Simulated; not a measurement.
# Does BaTiO3 in R3m form from BaO and TiO2?

Plane-wave DFT with scalar-relativistic PAW potentials, cutoff 420 eV, Γ-centred meshes chosen by cell and gap, Gaussian smearing with energies taken to zero width. Every cell was relaxed (cell and atoms) in a run of its own, within the symmetry of its start. Functional: PBE.

The ternary relaxed to R3m, 5 atoms in the computed cell, a = 5.726 Å, c = 7.069 Å; sites (symmetry × multiplicity) Ba 3m × 3, Ti 3m × 3, O .m × 9.

Total energies hold large constants for each element; a whole number of eV per atom of each element is taken off below, which cancels in a balanced reaction.

```csv
compound,lowest structure computed,structures tried,V (Å³/atom),gap on mesh (eV),"E (eV per formula unit, common shift removed)"
BaTiO3,R3m,4,13.38,2.63,-14.6324
BaO,Fm-3m,3,21.65,2.10,-4.5463
TiO2,I4_1/amd,8,11.66,2.14,-8.7499
```

Q: Balance the reaction and work out its energy at 0 K.

A: The balance is BaO + TiO2 → BaTiO3. ΔE = -1.336 eV per formula unit, -267 meV/atom, and the volume changes by -14.5 %. The ternary lies below these binaries, so it can form from them; whether it is stable also hangs on other ternaries and on other oxidation states, which this balance leaves out. Against the elements it is bound by 3.10 eV/atom, 12 times the size of this reaction energy: most of the binding is already in the binaries, and stability is decided by the small rest. A lower form of a binary that wasn't tried would raise the value, and a lower form of the ternary would lower it.

Spin-orbit coupling is left out, which matters for the bands of heavy elements.

Time and hardware: 6 timed runs behind this took 2.9 s to 2 min of wall time each (median 14 s), on 1 to 4 threads of various Arm Neoverse and Intel Xeon processors (where recorded). Launch command of the longest: `dft run input.yaml --threads 1 --pin off --max-ram 2560MiB --backend cpu --events-out ev --progress --plain --runs-dir out`. Some hosts were shared, so the times are rough. The program was a development build.
